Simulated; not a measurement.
BePH4NO4 — 17O NMR of the central transition

Cell: a Materials Project structure (computed, not necessarily an observed phase).

```yaml
crystal:
  lattice:
    - [8.70991, 0.00000, 0.00000]
    - [0.00000, 8.58708, 0.00000]
    - [0.00000, 0.00000, 4.92650]
  atoms:
    - { symbol: Be, position: [0.67354, 0.59387, 0.66275] }
    - { symbol: Be, position: [0.82646, 0.09387, 0.16275] }
    - { symbol: Be, position: [0.17354, 0.90613, 0.66275] }
    - { symbol: Be, position: [0.32646, 0.40613, 0.16275] }
    - { symbol: H, position: [0.01226, 0.72183, 0.34507] }
    - { symbol: H, position: [0.98774, 0.27817, 0.84507] }
    - { symbol: H, position: [0.51226, 0.77817, 0.34507] }
    - { symbol: H, position: [0.48774, 0.22183, 0.84507] }
    - { symbol: H, position: [0.50741, 0.70939, 0.02939] }
    - { symbol: H, position: [0.49259, 0.29061, 0.52939] }
    - { symbol: H, position: [0.90203, 0.63482, 0.10226] }
    - { symbol: H, position: [0.09797, 0.36518, 0.60226] }
    - { symbol: H, position: [0.40203, 0.86518, 0.10226] }
    - { symbol: H, position: [0.59797, 0.13482, 0.60226] }
    - { symbol: H, position: [0.09977, 0.62557, 0.08902] }
    - { symbol: H, position: [0.99259, 0.20939, 0.52939] }
    - { symbol: H, position: [0.59977, 0.87443, 0.08902] }
    - { symbol: H, position: [0.40023, 0.12557, 0.58902] }
    - { symbol: H, position: [0.00741, 0.79061, 0.02939] }
    - { symbol: H, position: [0.90023, 0.37443, 0.58902] }
    - { symbol: P, position: [0.31528, 0.58485, 0.66222] }
    - { symbol: P, position: [0.68472, 0.41515, 0.16222] }
    - { symbol: P, position: [0.81528, 0.91515, 0.66222] }
    - { symbol: P, position: [0.18472, 0.08485, 0.16222] }
    - { symbol: N, position: [0.00454, 0.69134, 0.14470] }
    - { symbol: N, position: [0.99546, 0.30866, 0.64470] }
    - { symbol: N, position: [0.49546, 0.19134, 0.64470] }
    - { symbol: N, position: [0.50454, 0.80866, 0.14470] }
    - { symbol: O, position: [0.23280, 0.95451, 0.96516] }
    - { symbol: O, position: [0.73591, 0.46309, 0.44941] }
    - { symbol: O, position: [0.73675, 0.76419, 0.58254] }
    - { symbol: O, position: [0.23675, 0.73581, 0.58254] }
    - { symbol: O, position: [0.76409, 0.96309, 0.94941] }
    - { symbol: O, position: [0.23591, 0.03691, 0.44941] }
    - { symbol: O, position: [0.48856, 0.60762, 0.65577] }
    - { symbol: O, position: [0.51144, 0.39238, 0.15577] }
    - { symbol: O, position: [0.98856, 0.89238, 0.65577] }
    - { symbol: O, position: [0.01144, 0.10762, 0.15577] }
    - { symbol: O, position: [0.76325, 0.26419, 0.08254] }
    - { symbol: O, position: [0.26409, 0.53691, 0.94941] }
    - { symbol: O, position: [0.73280, 0.54549, 0.96516] }
    - { symbol: O, position: [0.76720, 0.04549, 0.46516] }
    - { symbol: O, position: [0.26720, 0.45451, 0.46516] }
    - { symbol: O, position: [0.26325, 0.23581, 0.08254] }
```

Atom numbers follow the list; atoms alike are taken as one site, whose name carries the number of the first.

Level of theory: DFT, r2SCAN, plane waves and PAW, scalar-relativistic, 500 eV cutoff, Γ-centred 3×3×5 k-points, Fermi–Dirac smearing 0.02 eV.

17O has I = 5/2 and Q = -25.58 mb (Pyykkö 2018); at 16.4 T its Larmor frequency is ν₀ = 94.7 MHz. Only the quadrupole interaction is simulated: positions count from each site's isotropic chemical shift, and J coupling is left out, as are shift anisotropy and dipolar coupling, which fast spinning averages.

Question: What does the 17O spectrum (fast magic-angle spinning) show for each site?

Answer: 

| site | first shell | C_Q (MHz) | η | P_Q (MHz) | δ_QIS (ppm) | breadth (kHz) |
| --- | --- | --- | --- | --- | --- | --- |
| O29 | 1 P at 1.54 Å, 1 Be at 1.63 Å; also 1 H at 1.79 Å | -5.63 | 0.34 | 5.74 | -22.0 | 4.81 |
| O30 | 1 P at 1.54 Å, 1 Be at 1.63 Å; also 1 H at 1.76 Å | -5.67 | 0.30 | 5.76 | -22.2 | 4.81 |
| O31 | 1 P at 1.52 Å, 1 Be at 1.61 Å, angle 150° | -6.08 | 0.07 | 6.09 | -24.8 | 5.14 |
| O35 | 1 P at 1.52 Å, 1 Be at 1.62 Å, angle 168°; also 1 H at 2.04 Å | -6.10 | 0.08 | 6.11 | -24.9 | 5.19 |

δ_QIS = −(ν_Q²/30ν₀²)[I(I+1) − 3/4](1 + η²/3) × 10⁶ ppm with ν_Q = 3|C_Q|/[2I(2I−1)]; it falls as 1/B₀² in ppm, and the breadth as 1/B₀ in kHz.

At O31 V_zz runs parallel to the line that joins its two neighbours (within 10°). At O35 V_zz points along the line of its two bonds (within 5°).

Run time: the run behind this (44 atoms in its input) took 88 s (wall time) on one thread of Intel Xeon 6975P-C (Granite Rapids). Launch command: `dft run input.yaml --threads 1 --pin off --max-ram 2560MiB --backend cpu --events-out ev --progress --plain --runs-dir out`. The host was shared with other jobs. The program was a development build.
